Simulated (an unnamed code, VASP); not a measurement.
One calculation of NiH, two programs

The input INCAR:

```
ALGO = Normal
EDIFF = 1E-7
ENCUT = 520
GGA = PE
ISIF = 2
ISMEAR = -1
ISPIN = 2
LASPH = T
LCHARG = F
LMAXMIX = 4
LORBIT = 11
LREAL = F
LWAVE = F
MAGMOM = 1 0
NBANDS = 16
NELM = 100
PREC = Accurate
SIGMA = 0.05
```

The input KPOINTS:

```
k-points
0
Gamma
  12 12 12
```

The input POSCAR:

```
NiH
1.0
    0.0000000000      1.8263307984      1.8263307984
    1.8263307984      0.0000000000      1.8263307984
    1.8263307984      1.8263307984      0.0000000000
Ni H
1 1
Direct
    0.0000000000      0.0000000000      0.0000000000
    0.5000000000      0.5000000000      0.5000000000
```

Contents of input.yaml:

```yaml
crystal:
  lattice:
    - [0.0, 1.8263307984, 1.8263307984]
    - [1.8263307984, 0.0, 1.8263307984]
    - [1.8263307984, 1.8263307984, 0.0]
  atoms:
    - { symbol: Ni, position: [0.0, 0.0, 0.0], spin: 1.0 }
    - { symbol: H, position: [0.5, 0.5, 0.5] }
hamiltonian:
  xc: pbe
  pseudopotentials: { kind: paw }
magnetization:
  spin_polarized: true
kpoints:
  mp_grid: { grid: [12, 12, 12] }
scf:
  occupations: { method: fermi_dirac, width: 0.05 }
output:
  forces: true
  stress: true
  eigenvalues: true
```

Change from the starting cell: volume scaled by 0.98.

Alike in both runs: task single point; functional PBE; k mesh 12 × 12 × 12; occupations fermi-dirac, width 0.05 eV; collinear spin, ferromagnetic start.

|  | VASP | unnamed code |
| --- | --- | --- |
| version | VASP 6.6.1 | unnamed code |
| potentials or method | VASP PAW PBE potentials, release 64 (Ni, H) | unnamed-code PAW |
| plane-wave cutoff (eV) | 520 | 420 |
| valence electrons in the cell | 11 | 19 |

The unnamed code gave:

| Item | Value |
| --- | --- |
| gap on the k mesh at the Fermi level (eV) | none |
| pressure (GPa) | 12.8 |
| net moment per atom (μB) | 0.00 |

Problem. Which values does VASP return?

Solution. gap on the k mesh at the Fermi level (eV): none; pressure (GPa): 12.7; net moment per atom (μB): 0.00.

A gap of «none» marks a metal or a gap that the smearing closes. The two sets of potentials don't hold the same shells in valence.

Caveats: the starting moments weren't kept (unnamed code).

Cost of the runs:

- unnamed code: 2.7 s of wall time on 1 thread of an Intel Xeon at 2.3 GHz, started by `dft run input.yaml --threads 1 --pin off --max-ram 3584MiB --backend cpu --events-out ev --progress --plain --runs-dir out`.

Each run was timed once on a shared host, so it is rough. A run may also have computed things that aren't shown. The unnamed code was a development build. These times show the scale of the cost.
